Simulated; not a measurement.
The calculation used DFT PBE, scalar-relativistic, plane waves, PAW.

Settings: cutoff 420 eV, Γ-centred mesh 8×8×8 on the computed 4-atom cell, Gaussian smearing of 0.10 eV; no spin polarisation.

```
CELL_PARAMETERS angstrom
4.91586 0.01622 -0.00242
0.01622 4.93652 0.07179
-0.00242 0.07179 4.77786
ATOMIC_POSITIONS crystal
Sr 0.01380 0.00525 0.98646
Tl 0.97333 0.42595 0.52922
Tl 0.49826 0.04011 0.49059
Tl 0.51461 0.52869 0.99374
```

Problem. Is this geometry at equilibrium? Which atom feels the largest force?

Solution. It isn't. Atom 2 (Tl) feels (0.36, 1.44, -0.80) eV/Å, 1.684 eV/Å in size.

Problem. Give all forces and the stress.

Solution.
| atom | Fx | Fy | Fz |
| --- | --- | --- | --- |
| Sr1 | -0.035 | -0.914 | 0.771 |
| Tl2 | 0.363 | 1.438 | -0.797 |
| Tl3 | -0.135 | -0.598 | -0.113 |
| Tl4 | -0.194 | 0.074 | 0.139 |
Stress (GPa, compression positive):
```
 4.15  0.17 -0.04
 0.17  4.51 -1.85
-0.04 -1.85  4.94
```

Spin–orbit coupling is left out, which can shift energies with elements as heavy as these.

Timing: the PBE single point behind this (4 atoms in its input) took 67 s on one thread (processor not recorded). The program was a development build.
